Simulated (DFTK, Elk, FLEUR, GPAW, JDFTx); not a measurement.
## Equation of state of YSb under PBEsol

Symmetry: Fm-3m, No. 225, cubic system. The conventional cell has a = 6.190 Å, b = 6.190 Å, c = 6.190 Å, α = 90.00°, β = 90.00°, γ = 90.00°. Sb (site symmetry m-3m) has 6 Y at 3.10 Å as nearest neighbours. Around Y (site symmetry m-3m) lie 6 Sb at 3.10 Å.

The cell was scaled at fixed shape and fractions and run with Elk, all-electron APW+lo, large basis; PBEsol, k mesh 8 × 8 × 8 on the cell of 2 atoms, fermi-dirac occupations of 0.05 eV, no spin polarisation, no spin-orbit coupling. Energies are those that the program minimises, any entropy of the smearing included. For a metal such a mesh isn't converged to the digits shown.

```csv
V (Å³/atom),energy over the lowest row (meV/atom)
27.8683,4.19
28.4612,0.00
29.0541,?
29.6471,6.66
30.2400,16.56
30.8330,30.28
31.4259,47.41
```

Q: Fit the third-order Birch-Murnaghan form, give V0, B0 and B′, and predict the energy left open.

A: With y = (V0/V)^(2/3), E = E0 + (9 V0 B0/16) [(y - 1)³ B′ + (y - 1)² (6 - 4y)]. Least squares through the rows shown give V0 = 28.6367 Å³/atom, E0 = -0.23 meV, B0 = 65.65 GPa (1 eV/Å³ = 160.218 GPa) and B′ = 4.01, with a largest miss of 0.01 meV. At V = 29.0541 the form with these constants gives 0.99 meV; the run gave 0.98 meV an atom. Other set-ups at this level, from all their volumes (Å³/atom, GPa): DFTK, PseudoDojo SR PBEsol 0.4.1 standard (PBEsol): V0 28.634, B0 65.64; FLEUR, all-electron, FLAPW: V0 28.630, B0 65.67; GPAW, PAW data sets generated for this functional: V0 28.545, B0 65.86; JDFTx, PseudoDojo-SR-PBEsol-0.4.1-standard with smoothed tails: V0 28.635, B0 65.63. Measured volume: 29.26 Å³/atom (arxiv:1604.05912), so the fit lies -2.1 % from it. The runs are for a static lattice.

Wall-clock times with 2 atoms in the input, where recorded: PBEsol equation of state in GPAW, 2.3 min on one thread of Arm Neoverse V2. The hosts were shared with other jobs, which can slow a run.
